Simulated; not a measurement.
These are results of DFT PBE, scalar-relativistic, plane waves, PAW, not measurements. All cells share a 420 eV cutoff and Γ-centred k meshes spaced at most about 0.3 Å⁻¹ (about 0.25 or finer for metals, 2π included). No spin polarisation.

All energies are static (0 K, no zero-point motion).

Problem. Order these relaxed structures of SnO₂ by energy, lowest first, with the energy over the lowest of them.
A.

```cif
data_structure
_symmetry_space_group_name_H-M 'Fm-3m'
_symmetry_Int_Tables_number 225
_cell_length_a 5.1432
_cell_length_b 5.1432
_cell_length_c 5.1432
_cell_angle_alpha 90.000
_cell_angle_beta 90.000
_cell_angle_gamma 90.000
_cell_volume 136.05
loop_
_atom_site_label
_atom_site_type_symbol
_atom_site_symmetry_multiplicity
_atom_site_Wyckoff_symbol
_atom_site_fract_x
_atom_site_fract_y
_atom_site_fract_z
_atom_site_occupancy
Sn1 Sn 4 b 0.50000 0.00000 0.00000 1
O1 O 8 c 0.25000 0.25000 0.75000 1
```

B.

```cif
data_structure
_symmetry_space_group_name_H-M 'P4_2/mnm'
_symmetry_Int_Tables_number 136
_cell_length_a 4.8272
_cell_length_b 4.8272
_cell_length_c 3.2382
_cell_angle_alpha 90.000
_cell_angle_beta 90.000
_cell_angle_gamma 90.000
_cell_volume 75.45
loop_
_atom_site_label
_atom_site_type_symbol
_atom_site_symmetry_multiplicity
_atom_site_Wyckoff_symbol
_atom_site_fract_x
_atom_site_fract_y
_atom_site_fract_z
_atom_site_occupancy
Sn1 Sn 2 a 0.50000 0.50000 0.50000 1
O1 O 4 f 0.19342 0.80658 0.50000 1
```

C.

```cif
data_structure
_symmetry_space_group_name_H-M 'I4_1/amd:1'
_symmetry_Int_Tables_number 141
_cell_length_a 4.0523
_cell_length_b 4.0523
_cell_length_c 10.3628
_cell_angle_alpha 90.000
_cell_angle_beta 90.000
_cell_angle_gamma 90.000
_cell_volume 170.17
loop_
_atom_site_label
_atom_site_type_symbol
_atom_site_symmetry_multiplicity
_atom_site_Wyckoff_symbol
_atom_site_fract_x
_atom_site_fract_y
_atom_site_fract_z
_atom_site_occupancy
Sn1 Sn 4 a 0.00000 0.50000 0.25000 1
O1 O 8 e 0.50000 0.50000 0.29759 1
```

D.

```cif
data_structure
_symmetry_space_group_name_H-M 'I-43m'
_symmetry_Int_Tables_number 217
_cell_length_a 10.1382
_cell_length_b 10.1382
_cell_length_c 10.1382
_cell_angle_alpha 90.000
_cell_angle_beta 90.000
_cell_angle_gamma 90.000
_cell_volume 1042.04
loop_
_atom_site_label
_atom_site_type_symbol
_atom_site_symmetry_multiplicity
_atom_site_Wyckoff_symbol
_atom_site_fract_x
_atom_site_fract_y
_atom_site_fract_z
_atom_site_occupancy
Sn1 Sn 12 d 0.00000 0.50000 0.25000 1
O1 O 24 g 0.14128 0.57610 0.14128 1
```

E.

```cif
data_structure
_symmetry_space_group_name_H-M 'R-3m:H'
_symmetry_Int_Tables_number 166
_cell_length_a 3.2335
_cell_length_b 3.2335
_cell_length_c 14.8227
_cell_angle_alpha 90.000
_cell_angle_beta 90.000
_cell_angle_gamma 120.000
_cell_volume 134.21
loop_
_atom_site_label
_atom_site_type_symbol
_atom_site_symmetry_multiplicity
_atom_site_Wyckoff_symbol
_atom_site_fract_x
_atom_site_fract_y
_atom_site_fract_z
_atom_site_occupancy
Sn1 Sn 3 a 0.00000 0.00000 0.00000 1
O1 O 6 c 0.33333 0.66667 0.93205 1
```

Solution. B (0 meV/atom), C (57 meV/atom), E (149 meV/atom), A (252 meV/atom), D (343 meV/atom). Forms: B rutile type, P4_2/mnm; C anatase type, I4_1/amd; E cadmium chloride type, R-3m; A fluorite type, Fm-3m; D I-43m. Counting O atoms around Sn (those within 1.25 times the shortest such distance or 1.15 times the sum of covalent radii): B has Sn 6; C has Sn 6; E has Sn 6; A has Sn 8; D has Sn 4. Origin: A and E, each invented, matching a Materials Project cell; B, reached from a measured cell (COD), among other starts; C, reached from a Materials Project cell; D, invented.

Weakly bound directions are ill-defined at this level, which has no dispersion term (R-3m), and this can change margins and order among such cells. Cells relaxed within their symmetry can be saddle points. Some types were kept out of the candidates beforehand, so the set may lack a known form.
